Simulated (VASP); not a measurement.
# HfS₂: G0W0 on PBE

HfS₂, P-3m1 (no. 164), 3 atoms in the cell. PBE, GW; PAW potentials Hf_sv_GW, S_GW (PBE set).

GW scheme: G0W0; Iterations: 1; Orbital cutoff (eV): 300; Response cutoff (eV): 150; Empty bands, in units of the plane waves under the response cutoff: 0.4; Frequency points: 64.

## Input

INCAR.step1:
```
PREC     = Accurate       # precision mode
ENCUT    = 300            # plane-wave cutoff, eV
ISMEAR   = 0              # smearing method
SIGMA    = 0.05           # smearing width, eV
LASPH    = T              # aspherical terms in the spheres
LREAL    = F              # projectors in reciprocal space
GGA      = PE             # functional
ALGO     = Normal         # electronic algorithm
EDIFF    = 1E-8           # SCF threshold, eV
NELM     = 150            # most SCF steps
LWAVE    = T              # write WAVECAR
LCHARG   = F              # write CHGCAR
```

INCAR.step2, as INCAR.step1 but for:
```
- ALGO = Normal
- NELM = 150
+ ALGO = Exact
+ NELM = 1
+ ISTART = 1
+ NBANDS = 124
+ LOPTICS = T
```

INCAR.step3, as INCAR.step2 but for:
```
- ALGO = Exact
- NELM = 1
- EDIFF = 1E-8
- LWAVE = T
- LOPTICS = T
+ ALGO = EVGW0
+ NBANDSGW = 16
+ ENCUTGW = 150
+ NOMEGA = 64
+ PRECFOCK = Low
+ LWAVE = F
+ NELMGW = 1
+ OMEGAMAX = 20
```

KPOINTS:
```
k-points
0
Gamma
  4 4 2
```

POSCAR:
```
HfS2
1.0
    3.6396641800      0.0000000000      0.0000000000
   -1.8198320900      3.1520416411      0.0000000000
    0.0000000000      0.0000000000      6.0555624700
Hf S
1 2
Direct
    0.0000000000      0.0000000000      0.0000000000
    0.3333333333      0.6666666667      0.2360479500
    0.6666666667      0.3333333333      0.7639520500
```

Commands (each step's output is kept before the next begins):
```
cat potpaw_PBE.64/Hf_sv_GW/POTCAR potpaw_PBE.64/S_GW/POTCAR > POTCAR
cp INCAR.step1 INCAR
mpirun -np 4 vasp_std > vasp.out
cp INCAR.step2 INCAR
mpirun -np 4 vasp_std > vasp.out
cp INCAR.step3 INCAR
mpirun -np 4 vasp_std > vasp.out
```

## Result

- Quasiparticle gap on the mesh (eV): 2.12
- Gap of the starting point on the mesh (eV): 1.19
- Quasiparticle gap at the zone centre (eV): 3.13
- Starting gap at the zone centre (eV): 2.02
- Correction of the gap between the band edges on the mesh (eV): 0.93
- Shift of the valence top (eV): -0.43
- Shift of the conduction bottom (eV): 0.50
- Z of the valence top at the zone centre: 0.75

Levels near the gap:

| k point | band | start (eV) | quasiparticle (eV) |
|---|---|---|---|
| 0 0 0 | 9 | 1.39 | 0.96 |
| 0 0 0 | 10 | 4.10 | 3.66 |
| 0 0 0 | 11 | 4.12 | 3.69 |
| 0 0 0 | 12 | 4.12 | 3.69 |
| 0 0 0 | 13 | 6.15 | 6.82 |
| 0 0 0 | 14 | 6.15 | 6.82 |
| 0 0 0 | 15 | 6.83 | 7.41 |
| 0 0 0 | 16 | 9.67 | 9.83 |
| 0.5 -0 0.5 | 9 | 1.60 | 1.15 |
| 0.5 -0 0.5 | 10 | 1.88 | 1.43 |
| 0.5 -0 0.5 | 11 | 3.10 | 2.58 |
| 0.5 -0 0.5 | 12 | 3.25 | 2.77 |
| 0.5 -0 0.5 | 13 | 5.32 | 5.82 |
| 0.5 -0 0.5 | 14 | 8.17 | 8.95 |
| 0.5 -0 0.5 | 15 | 8.23 | 8.90 |
| 0.5 -0 0.5 | 16 | 10.02 | 10.21 |

Limits: spin-orbit coupling is left out, which changes the gap somewhat with Hf; the sum over empty states is short: their number is 0.4 times that of the plane waves under the response cutoff.

VASP 6.6.1 took 26 s on 4 cores (Intel Xeon 6975P-C (Granite Rapids)), a shared host.
